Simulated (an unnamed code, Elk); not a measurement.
I: Kohn–Sham core eigenvalues

```yaml
crystal:
  lattice:
    - [0.00000, 2.36560, 3.90984]
    - [2.19225, 0.00000, 3.90984]
    - [2.19225, 2.36560, 0.00000]
  atoms:
    - { symbol: I, position: [0.00000, 0.00000, 0.00000] }
```

Structure from Materials Project entry mp-1180981 (possibly hypothetical), not relaxed further.

Level of theory: DFT, PBE, all-electron APW+lo, Dirac cores, scalar-relativistic bands in Elk 11.2.3 with local patches.

Settings: a Γ-centred 11×11×11 k mesh, Fermi–Dirac smearing of 0.0544 eV, R·Kmax = 8 on the mean sphere radius, lmax = 10, no spin polarisation; the unnamed code's LAPW agrees with Elk's plain run of this crystal in finding no gap (where the two part, Elk's levels and gaps are left out).

Levels are Kohn–Sham eigenvalues in eV below the Fermi level. Cores are solved by the Dirac equation on point nuclei, without Breit or QED terms; the bands are scalar-relativistic. These are initial-state values: measured binding energies are usually larger (except deep s levels of the heaviest atoms), while splittings and shifts carry over better.

(1) List the core levels of I.

(2) What are the spin–orbit splittings of the core shells of I?

## Answers

(1) 1s 32956.2, 2s 5086.0, 2p1/2 4771.4, 2p3/2 4472.7, 3s 1022.59, 3p1/2 892.58, 3p3/2 836.36, 3d3/2 607.40, 3d5/2 595.58, 4s 175.41, 4p1/2 130.05, 4p3/2 119.11.

(2) 2p 298.7 eV, 3p 56.2 eV, 3d 11.8 eV, 4p 10.9 eV.

Wall-clock times: unnamed code, 42 s on one thread of Arm Neoverse V1. Some hosts were shared with other jobs. The unnamed code was a development build.
